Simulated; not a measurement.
The calculation used DFT PBE, scalar-relativistic, plane waves, PAW. Settings: cutoff 420 eV, Γ-centred meshes spaced at most about 0.3 Å⁻¹, and about 0.25 Å⁻¹ or finer for metals (2π included), Gaussian smearing. No spin polarisation.

Each guess is relaxed in cell and atoms at zero pressure, on a coarse mesh first where it starts far from rest and then on a converged one. The steps can't lower the symmetry of the start, but it can rise. Energies are static (0 K, no zero-point motion).

Two unrelaxed guesses for Ga2Pt:

A.

```
CELL_PARAMETERS angstrom
3.31454 0.00000 0.00000
0.00000 3.31454 0.00000
0.00000 0.00000 5.72586
ATOMIC_POSITIONS crystal
Ga 0.00000 0.50000 0.71601
Ga 0.50000 0.00000 0.71601
Pt 0.50000 0.50000 0.93474
```

B.

```
CELL_PARAMETERS angstrom
4.97381 0.00000 0.00000
0.00000 4.97381 0.00000
0.00000 0.00000 4.97381
ATOMIC_POSITIONS crystal
Ga 0.75000 0.75000 0.75000
Ga 0.25000 0.25000 0.75000
Ga 0.25000 0.75000 0.25000
Ga 0.75000 0.25000 0.25000
Pt 0.00000 0.00000 0.00000
Pt 0.50000 0.50000 0.50000
```

Question: Which guess leads to the lower structure, and by how much?

Answer: A ends lower, by 246 meV/atom. A: P4mm at 21.0 Å³/atom → P4/mmm at 18.6 Å³/atom; B: Pn-3m at 20.5 Å³/atom → Pn-3m (cuprite type) at 27.8 Å³/atom. Counting all near atoms (those within 1.25 times the shortest distance at each site; a plus sign parts nearer from farther groups), the end of A has Ga 4+6, Pt 8+2 and the end of B has Ga 2, Pt 4. End of A. Conventional cell: a = 4.175 Å, c = 3.206 Å. Around Ga lie 4 Pt at 2.63 Å, 4 Ga at 2.95 Å and 2 Ga at 3.21 Å; Pt is surrounded by 8 Ga at 2.63 Å and 2 Pt at 3.21 Å. End of B. Conventional cell: a = 5.504 Å. Ga has 2 Pt at 2.38 Å; Pt is surrounded by 4 Ga at 2.38 Å.

Ends held by symmetry can be saddle points. Neither end is the lowest form computed: that has the fluorite type, space group Fm-3m (No. 225), is reached from a cell as deposited in COD and lies 276 meV/atom below the better end. Spin–orbit coupling, which can matter for Pt, is left out. Some structure types and database cells were kept out of the candidates from the start, so a known form may be missing.
